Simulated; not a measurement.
Clean, relaxed (101) surface of WS2, space group R3m (No. 160) (top face towards +c; atoms held fixed, by place in the list: 1, 2, 3, 4, 5):

```yaml
crystal:
  lattice:
    - [3.14761, 0.00000, 0.00000]
    - [-1.57380, 6.43494, 0.00000]
    - [0.00000, 0.00000, 23.51797]
  atoms:
    - { symbol: S, position: [0.14145, 0.28291, 0.36143] }
    - { symbol: S, position: [0.90043, 0.80085, 0.38024] }
    - { symbol: W, position: [0.53089, 0.06179, 0.40908] }
    - { symbol: S, position: [0.67136, 0.34272, 0.47617] }
    - { symbol: S, position: [0.43033, 0.86067, 0.49498] }
    - { symbol: W, position: [0.06106, 0.12223, 0.52506] }
    - { symbol: S, position: [0.20668, 0.41357, 0.59284] }
    - { symbol: S, position: [0.95644, 0.91311, 0.61262] }
    - { symbol: W, position: [0.58902, 0.17823, 0.63081] }
```

Method: DFT PBEsol, scalar-relativistic, plane waves, PAW. Plane waves to 420 eV, a k mesh through Γ of 9×4×1 on the computed 9-atom cell and Gaussian smearing (0.05 eV); no spin polarisation. The cell repeats along c with a dipole correction in the vacuum.

CO is adsorbed on the top face, one adsorbate per 20.3 Å², and relaxed from 3 starting sites (fractions of a and b). The adsorption energy is E(slab + adsorbate) − E(slab) − E(free adsorbate, spin-polarised where open-shell). Heights count from the highest slab atom after relaxation. Δφ is the top face's. Δp counts per cell along +c. Bonded neighbours lie within 1.25 times the sum of covalent radii (1.35 for H) and, on that scale, within 12 % of the closest. With the adsorbate the cell is lengthened along c to keep the vacuum.

```
                         start ends at E_ads (eV) height (Å) shortest contact  Δφ (eV)  Δp (e·Å) whole?
       top (W) at (0.59, 0.18) (0.54, 0.08), 1 bonded neighbour (W)       -2.53        1.91        C–W 2.00 Å    +1.14    -0.130     yes
hollow (S-S-S) at (0.79, 0.58) (0.36, 0.23), 1 bonded neighbour (W)       -0.96        2.02        O–W 2.15 Å    +1.19    -0.134     yes
  bridge (S-S) at (0.08, 0.66) (0.69, 0.37), 1 bonded neighbour (W)       -2.53        1.66        C–W 2.00 Å    +1.01    -0.114     yes
```

Among the sites tried, the lowest end comes from the top (W) at (0.59, 0.18) start; the bridge (S-S) at (0.08, 0.66) start ended within 0.02 eV of it, though not always at the same place; other sites may lie lower.

Each end is the local minimum or symmetric point that its start leads to. The slab is only 6.5 Å thick, so the energies aren't converged with thickness.

Spin polarisation was left out, and a magnetic state may lie lower.

The reference crystal is a form of WS2, which isn't its usual structure.

Cost: 4 runs of about 87 core-minutes in all, on Arm Neoverse V2 (shared hosts).